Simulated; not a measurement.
**Zr2SN2: an axial (c/a) deformation path**

One table from this session's results is given with a row withheld; the runs are named, their logs left out.

Program: an electronic-structure code. Level of theory: DFT PBE, scalar-relativistic, plane waves, PAW. These are calculated values, not measurements.

**The system as given**

Symmetry: P-3m1, No. 164, trigonal system. The conventional cell has a = 3.605 Å, b = 3.605 Å, c = 6.412 Å, α = 90.00°, β = 90.00°, γ = 120.00°. Around Zr (site symmetry 3m) lie 4 N at 2.16 to 2.24 Å and 3 S at 2.75 Å. S (site symmetry -3m) is surrounded by 6 Zr at 2.75 Å. N (site symmetry 3m) is surrounded by 4 Zr at 2.16 to 2.24 Å.

Coordinates:

```
CELL_PARAMETERS angstrom
3.60500 0.00000 0.00000
-1.80250 3.12202 0.00000
0.00000 0.00000 6.41200
ATOMIC_POSITIONS crystal
Zr 0.66667 0.33333 0.27930
Zr 0.33333 0.66667 0.72070
S 0.00000 0.00000 0.00000
N 0.66667 0.33333 0.62870
N 0.33333 0.66667 0.37130
```

Source of the structure: the Crystallography Open Database.

Set-up of the first run:

File input.yaml:

```yaml
crystal:
  lattice:
    - [3.6049993156, 0.0, 0.0]
    - [-1.8024996578, 3.1220209879, 0.0]
    - [0.0, 0.0, 6.412]
  atoms:
    - { symbol: Zr, position: [0.6666666667, 0.3333333333, 0.2793] }
    - { symbol: Zr, position: [0.3333333333, 0.6666666667, 0.7207] }
    - { symbol: S, position: [0.0, 0.0, 0.0] }
    - { symbol: "N", position: [0.6666666667, 0.3333333333, 0.6287] }
    - { symbol: "N", position: [0.3333333333, 0.6666666667, 0.3713] }
basis:
  ecutwfc: 420
kpoints:
  mp_grid: { grid: [6, 6, 4] }
hamiltonian:
  xc: pbe
scf:
  occupations: { method: gaussian, width: 0.1 }
output:
  forces: true
  stress: true
  eigenvalues: true
```

Steps of the session up to this table: Probe: one point at the start; Zero of the scan; ρ = 0.850; ρ = 1.200; At ρ = 0.920; ρ = 1.100; Point ρ = 0.960; At ρ = 1.050; Point ρ = 0.800; Point ρ = 1.300.

One table of the session follows, with a row left open; its other results are not shown here.

Collected from the runs (energy zero: the undisturbed cell):

| ρ | ΔE (meV/atom) | pressure (GPa) | gap on the mesh (eV) |
| --- | --- | --- | --- |
| 0.800 | 201.0 | 4.3 | 1.23 |
| 0.850 | 110.5 | 1.4 | 1.14 |
| 0.920 | 32.5 | -0.6 | 0.98 |
| 0.960 | 9.2 | -0.9 | 0.89 |
| 1.000 | 0.0 | -0.6 | 0.82 |
| 1.050 | 7.1 | 0.3 | 0.78 |
| 1.100 | ? | ? | ? |
| 1.200 | 139.0 | 6.2 | 1.07 |
| 1.300 | 306.0 | 11.8 | 0.38 |

Q: Estimate the row for ρ = 1.100 from the others.

Worked estimate for «ΔE (meV/atom)». A straight line through the neighbours (1.050, 7.1) and (1.200, 139.0) gives 7.1 + (139.0 − 7.1) × (1.100 − 1.050) / (1.200 − 1.050) = 51.1; a parabola fitted to 4 rows on both sides gives 35.4.

As computed: ΔE (meV/atom): 33.5; pressure (GPa): 1.8; gap on the mesh (eV): 0.80. In «ΔE (meV/atom)» the line misses by +17.6 and the parabola by +1.9.

Time and hardware: 10 of the runs behind this (PBE single point; inputs of 5 atoms) took 3.2 to 7.2 s of wall time each (median 6.9 s), on one thread (processor not recorded). The program was a development build.
